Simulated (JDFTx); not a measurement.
Here is a JDFTx 1.7.0 (patched build) calculation.

Contents of bands.in:

```
lattice \
    0.0000000000     5.2737815282     5.2737815282 \
    5.2737815282     0.0000000000     5.2737815282 \
    5.2737815282     5.2737815282     0.0000000000
coords-type Cartesian
ion Hg     0.0000000000     0.0000000000     0.0000000000 1
ion S      5.2737815282     5.2737815282     5.2737815282 1

ion-species pseudo/Hg.upf
ion-species pseudo/S.upf
elec-cutoff 33 264
elec-ex-corr gga-x-b88 gga-c-lyp
elec-smearing Fermi 0.0018374661
elec-n-bands 19
electronic-minimize nIterations 30 energyDiffThreshold 1e-06
davidson-band-ratio 1.3
forces-output-coords Cartesian
include path.kpoints
symmetries none
fix-electron-density run.$VAR

dump-name bands.$VAR
dump End Ecomponents EigStats BandEigs Kpoints Forces
```

File path.kpoints:

```
kpoint +0.0000000000 +0.0000000000 +0.0000000000 0.020000000000
kpoint +0.0714285714 +0.0000000000 +0.0714285714 0.020000000000
kpoint +0.1428571429 +0.0000000000 +0.1428571429 0.020000000000
kpoint +0.2142857143 +0.0000000000 +0.2142857143 0.020000000000
kpoint +0.2857142857 +0.0000000000 +0.2857142857 0.020000000000
kpoint +0.3571428571 +0.0000000000 +0.3571428571 0.020000000000
kpoint +0.4285714286 +0.0000000000 +0.4285714286 0.020000000000
kpoint +0.5000000000 +0.0000000000 +0.5000000000 0.020000000000
kpoint +0.5000000000 +0.0833333333 +0.5833333333 0.020000000000
kpoint +0.5000000000 +0.1666666667 +0.6666666667 0.020000000000
kpoint +0.5000000000 +0.2500000000 +0.7500000000 0.020000000000
kpoint +0.4375000000 +0.3125000000 +0.7500000000 0.020000000000
kpoint +0.3750000000 +0.3750000000 +0.7500000000 0.020000000000
kpoint +0.3281250000 +0.3281250000 +0.6562500000 0.020000000000
kpoint +0.2812500000 +0.2812500000 +0.5625000000 0.020000000000
kpoint +0.2343750000 +0.2343750000 +0.4687500000 0.020000000000
kpoint +0.1875000000 +0.1875000000 +0.3750000000 0.020000000000
kpoint +0.1406250000 +0.1406250000 +0.2812500000 0.020000000000
kpoint +0.0937500000 +0.0937500000 +0.1875000000 0.020000000000
kpoint +0.0468750000 +0.0468750000 +0.0937500000 0.020000000000
kpoint +0.0000000000 +0.0000000000 +0.0000000000 0.020000000000
kpoint +0.0833333333 +0.0833333333 +0.0833333333 0.020000000000
kpoint +0.1666666667 +0.1666666667 +0.1666666667 0.020000000000
kpoint +0.2500000000 +0.2500000000 +0.2500000000 0.020000000000
kpoint +0.3333333333 +0.3333333333 +0.3333333333 0.020000000000
kpoint +0.4166666667 +0.4166666667 +0.4166666667 0.020000000000
kpoint +0.5000000000 +0.5000000000 +0.5000000000 0.020000000000
kpoint +0.5250000000 +0.4500000000 +0.5250000000 0.020000000000
kpoint +0.5500000000 +0.4000000000 +0.5500000000 0.020000000000
kpoint +0.5750000000 +0.3500000000 +0.5750000000 0.020000000000
kpoint +0.6000000000 +0.3000000000 +0.6000000000 0.020000000000
kpoint +0.6250000000 +0.2500000000 +0.6250000000 0.020000000000
kpoint +0.5625000000 +0.2500000000 +0.6875000000 0.020000000000
kpoint +0.5000000000 +0.2500000000 +0.7500000000 0.020000000000
kpoint +0.5000000000 +0.2916666667 +0.7083333333 0.020000000000
kpoint +0.5000000000 +0.3333333333 +0.6666666667 0.020000000000
kpoint +0.5000000000 +0.3750000000 +0.6250000000 0.020000000000
kpoint +0.5000000000 +0.4166666667 +0.5833333333 0.020000000000
kpoint +0.5000000000 +0.4583333333 +0.5416666667 0.020000000000
kpoint +0.5000000000 +0.5000000000 +0.5000000000 0.020000000000
kpoint +0.4791666667 +0.4791666667 +0.5416666667 0.020000000000
kpoint +0.4583333333 +0.4583333333 +0.5833333333 0.020000000000
kpoint +0.4375000000 +0.4375000000 +0.6250000000 0.020000000000
kpoint +0.4166666667 +0.4166666667 +0.6666666667 0.020000000000
kpoint +0.3958333333 +0.3958333333 +0.7083333333 0.020000000000
kpoint +0.3750000000 +0.3750000000 +0.7500000000 0.020000000000
kpoint +0.6250000000 +0.2500000000 +0.6250000000 0.020000000000
kpoint +0.5833333333 +0.1666666667 +0.5833333333 0.020000000000
kpoint +0.5416666667 +0.0833333333 +0.5416666667 0.020000000000
kpoint +0.5000000000 +0.0000000000 +0.5000000000 0.020000000000
```

Potentials or basis: PseudoDojo-SR-PBE-0.5-standard.

Launch:

```console
$ jdftx -c 1 -i bands.in -o bands.out
```

Question: Estimate the band gap along the path.

Answer: None (metal or under the smearing width).

Levels at the corners of the path, in eV from the Fermi level:
| point | band 9 | band 10 | band 11 | band 12 | band 13 | band 14 | band 15 | band 16 |
| --- | --- | --- | --- | --- | --- | --- | --- | --- |
| Γ | -6.18 | -6.18 | -1.23 | -1.23 | -1.23 | -0.94 | 9.73 | 9.73 |
| X | -5.77 | -5.20 | -4.21 | -2.41 | -2.41 | -1.73 | 6.99 | 9.06 |
| W | -5.77 | -5.39 | -3.61 | -3.16 | -3.16 | 2.07 | 6.35 | 7.52 |
| K | -5.83 | -5.57 | -4.04 | -3.53 | -1.45 | 0.78 | 6.54 | 8.11 |
| Γ | -6.18 | -6.18 | -1.23 | -1.23 | -1.23 | -0.94 | 9.73 | 9.73 |
| L | -5.87 | -5.87 | -4.85 | 0.11 | 0.11 | 3.36 | 4.58 | 5.66 |
| U | -5.83 | -5.57 | -4.04 | -3.53 | -1.45 | 0.78 | 6.54 | 8.11 |
| W | -5.77 | -5.39 | -3.61 | -3.16 | -3.16 | 2.07 | 6.35 | 7.52 |
| L | -5.87 | -5.87 | -4.85 | 0.11 | 0.11 | 3.36 | 4.58 | 5.66 |
| K | -5.83 | -5.57 | -4.04 | -3.53 | -1.45 | 0.78 | 6.54 | 8.11 |
| U | -5.83 | -5.57 | -4.04 | -3.53 | -1.45 | 0.78 | 6.54 | 8.11 |
| X | -5.77 | -5.20 | -4.21 | -2.41 | -2.41 | -1.73 | 6.99 | 9.06 |

Caveat: spin-orbit coupling is left out, which moves the levels of the heavy elements.

The BLYP band structure behind this (2 atoms in its input) took 27 s of wall time on one thread of Arm Neoverse V2. The host was shared, so the time is rough.
